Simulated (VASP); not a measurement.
Crystal: SrSi3Au.

```
Au Sr Si
1.0
    -2.21381    2.21381    4.95485
     2.21381   -2.21381    4.95485
     2.21381    2.21381   -4.95485
Au Sr Si
1 1 3
Direct
  0.63324 0.63324 0.00000
  0.99907 0.99907 0.00000
  0.75583 0.25583 0.50000
  0.25583 0.75583 0.50000
  0.37854 0.37854 0.00000
```

The cell is a database's computed one.

| Property | Result |
| --- | --- |
| Program | VASP 6.6.1 |
| Task | relaxation of cell and atoms |
| Functional | PBEsol |
| Dispersion | D3(BJ) |
| Potentials or basis | VASP PAW PBE potentials, release 64 (Au, Sr_sv, Si) |
| Cutoff | 600 eV |
| k mesh | 9 × 9 × 9 |
| Occupations | fermi-dirac, width 0.05 eV |
| Spin | no spin polarisation |

At the start: pressure -5.2 GPa; volume 19.43 Å³/atom.

Question: How do energy, volume and symmetry change on relaxing?

Answer: Over 10 steps the energy falls by 19.7 meV/atom and the volume is 18.32 Å³/atom (-5.7 %); space group I4mm (No. 107, to 0.05 Å).

Step by step:
| step | energy change (eV) | largest force (eV/Å) | pressure (GPa) | volume (Å³) |
| --- | --- | --- | --- | --- |
| 1 | 0.0000 | 0.1863 | -5.19 | 97.13 |
| 2 | -0.0563 | 0.3528 | 4.00 | 88.55 |
| 3 | -0.0941 | 0.2138 | 0.02 | 91.71 |
| 4 | -0.0968 | 0.0771 | 0.02 | 91.64 |
| 5 | -0.0974 | 0.0282 | 0.03 | 91.60 |
| 6 | -0.0983 | 0.0162 | -0.01 | 91.63 |
| 7 | -0.0986 | 0.0095 | -0.05 | 91.65 |
| 8 | -0.0986 | 0.0096 | -0.05 | 91.65 |
| 9 | -0.0986 | 0.0039 | 0.05 | 91.55 |
| 10 | -0.0986 | 0.0049 | 0.01 | 91.59 |

Final structure:
```yaml
crystal:
  lattice:
    - [-2.16279, 2.16279, 4.89524]
    - [2.16279, -2.16279, 4.89524]
    - [2.16279, 2.16279, -4.89524]
  atoms:
    - { symbol: Au, position: [0.63108, 0.63108, 0.00000] }
    - { symbol: Sr, position: [0.99834, 0.99834, 0.00000] }
    - { symbol: Si, position: [0.75608, 0.25608, 0.50000] }
    - { symbol: Si, position: [0.25608, 0.75608, 0.50000] }
    - { symbol: Si, position: [0.38092, 0.38092, 0.00000] }
```

Caveat: the PAW data sets were made with another functional, which shifts forces and pressure a little; pairwise dispersion overbinds metals, which lowers pressure and volume.

Time and hardware: the PBEsol+D3(BJ) cell relaxation behind this (5 atoms in its input) needed 16 min (wall time) on one MPI rank of AMD EPYC 9R45 (Zen 5). Command: `mpirun -np 1 vasp_std > vasp.out`. The host was shared with other jobs, which can slow a run.
